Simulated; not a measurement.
Gd₂CuO₄: a workflow

**What was measured.** A cell as deposited of tetragonal Gd2CuO4 (space group I4/mmm), temperature not stated, from the Crystallography Open Database (1988), has a, c = 3.892, 11.878 Å and 12.85 Å³/atom.

The computed numbers are results of PBE, scalar-relativistic (collinear spin) in a plane-wave PAW code at 420 eV, 10×10×10 k-mesh, Gaussian smearing of 0.05 eV; PAW files: the program's generated set soft_2.

The chain of runs began from a cell as deposited in COD, expanded in volume.

The first cell, 0 % over the database's volume:

```
CELL_PARAMETERS angstrom
-1.95146 1.95146 5.91960
1.95146 -1.95146 5.91960
1.95146 1.95146 -5.91960
ATOMIC_POSITIONS crystal
Gd 0.35000 0.35000 0.00000
Gd 0.65000 0.65000 0.00000
Cu 0.00000 0.00000 0.00000
O 0.75000 0.25000 0.50000
O 0.25000 0.75000 0.50000
O 0.50000 0.00000 0.50000
O 0.00000 0.50000 0.50000
```

Starting moments (μB, in the order of the atoms): 7.0, 7.0, 1.0, 0.0, 0.0, 0.0, 0.0.

The steps in volume:

```csv
run,level,k-mesh,kind,V (Å³/atom),P (GPa),E − E(final) (meV/atom),gap on the mesh (eV),largest moment (μB)
1,PBE,10×10×10,cell and atoms relaxed,13.07,0.0,2.1,metal,6.79
2,PBE,10×10×10,"shape and atoms relaxed, volume fixed, new magnetic order",13.07,-0.1,0.0,metal,6.78
3,PBE,10×10×10,"shape and atoms relaxed, volume fixed, new magnetic order",13.02,0.5,0.1,metal,6.78
4,PBE,10×10×10,"shape and atoms relaxed, volume fixed, new magnetic order",13.06,0.0,0.0,metal,6.78
```

The cell is relaxed to zero pressure at this level.

The final structure (symmetry read at 0.01 Å). It takes space group I4/mmm (No. 139, tetragonal). Conventional cell: a = 3.908 Å, b = 3.908 Å, c = 11.974 Å, α = 90.00°, β = 90.00°, γ = 90.00°. Gd (site symmetry 4mm) is surrounded by 4 O at 2.29 Å. Around Cu (site symmetry 4/mmm) lie 4 O at 1.95 Å. Around O (site symmetry -4m2) lie 4 Gd at 2.29 Å. Around O (site symmetry mmm) lie 2 Cu at 1.95 Å. (Neighbours are counted to 15 % beyond the shortest distance.)

- Among 5 magnetic starts the lowest energy, to 0.5 meV/atom, came from: ferrimagnetic in the cell, signs +-+. The next state (ferromagnetic) lies 2.1 meV/atom higher.
- At the final geometry the gap, band path included, is zero (metallic) and the site spin moments are Gd 6.78, -6.78 μB.
- The equation of state gives B0 = 136 GPa and B0′ = 4.4.
- Against the elements' standard states, run alike and uncorrected, the formation energy is -2.61 eV/atom.
- The runs in the table took roughly 50 core-minutes.

**Against experiment.** PBE gives 3.908, 11.974 Å and 13.06 Å³/atom, +1.6 % in volume (+0.5 % in length) from the database's cell. PBE usually overestimates volumes by a few per cent.

Without a U the 4f levels of Gd lie too near the Fermi level, so their share of the states there, and what hangs on it, is overstated. Scalar-relativistic only: spin–orbit splittings of the heavy atoms' levels are missing. The run wasn't fully tested for a lower electronic state. Site moments are of spin, integrated over atomic spheres.
